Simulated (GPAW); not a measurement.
Runs of GPAW 26.7.0 on Re. Symmetry: P6_3/mmc, No. 194, hexagonal system. Conventional cell: a = 2.761 Å, b = 2.761 Å, c = 4.458 Å, α = 90.00°, β = 90.00°, γ = 120.00°. Around Re (site symmetry -6m2) lie 12 Re at 2.74 to 2.76 Å. 

```csv
task,level,potentials or basis,spin,U,cell,band path,band points,spin axis theta (degrees),spin axis phi (degrees),eigensolver,gap on the mesh (eV),pressure (GPa),relaxed volume (Å³/atom)
band structure,PBEsol,"PAW data sets generated in the run's folder for this functional, pw","SOC, no magnetisation",-,as given,"GMKGALHA,LM,KH",100,90,45,-,-,(a),-
band structure,rSCAN,"GPAW PAW data sets (gpaw-data 1.2.1), pw","SOC, no magnetisation",-,as given,"GMKGALHA,LM,KH",100,90,0,-,-,-0.1,-
relaxation of cell and atoms,OLYP,"PAW data sets generated in the run's folder for this functional, pw",off,-,relaxed,-,-,-,-,davidson,none,0.2,14.65
relaxation of cell and atoms,PBEsol+D4,"PAW data sets generated in the run's folder for this functional, pw",off,-,relaxed to 10 GPa,-,-,-,-,-,none,10.0,-
relaxation of cell and atoms,PW91+D3(BJ),"PAW data sets generated in the run's folder for this functional, pw",off,-,relaxed to 20 GPa,-,-,-,-,-,none,20.0,-
band structure,LDA+U,"the program's PAW data sets (release 1.2.1) made for this functional, pw",off,Re d U = 5 eV,as given,"GMKGALHA,LM,KH",60,-,-,-,-,(b),-
relaxation of cell and atoms,revPBE+D4,"the program's PAW data sets (release 1.2.1) made for this functional, pw",off,-,relaxed to 5 GPa,-,-,-,-,-,none,5.2,-
relaxation of cell and atoms,r2SCAN+D4,"GPAW PAW data sets (gpaw-data 1.2.1), pw",off,-,relaxed,-,-,-,-,-,none,0.0,14.58
```

Alike in all rows: k mesh 8 × 8 × 4; cutoff (eV) 600; smearing fermi-dirac 0.05 eV.

**Question.** Fill in the values left out.

**Answer.** (a) -4.4; (b) -16.6.

Caveats: the real-space grid changes only in steps as the cell moves (some runs); pairwise dispersion overbinds metals, which lowers pressure and volume (some runs); spin-orbit coupling was added after a scalar SCF, so levels and gaps hold it while energy, forces, pressure and moments don't (some runs); this program's spin-orbit splittings come out too wide for heavy elements (some runs); the PAW data sets were made with another functional, which shifts forces and pressure a little (some runs); spin-orbit coupling is left out, which moves the levels of the heavy elements (some runs); U without spin polarisation on a metal has little footing (some runs).

A k mesh can miss the band edges, and rows without SOC leave out spin-orbit coupling on Re.

A gap of «none» marks a metal or a gap under the smearing width.

Runs at the PBE level aren't shown here.

Timing: 8 timed runs behind this (inputs of 2 atoms) took 38 s to 3.5 min of wall time each (median 59 s), on one thread of Arm Neoverse V1 or Arm Neoverse V2. Of these: LDA+U band structure, 38 s; revPBE+D4 cell relaxation, 41 s; PBEsol band structure, 54 s; PBEsol+D4 cell relaxation, 63 s; rSCAN band structure, 2.3 min; r2SCAN+D4 cell relaxation, 3.5 min. The times give a sense of scale, and aren't a controlled comparison. The hosts were shared with other jobs.
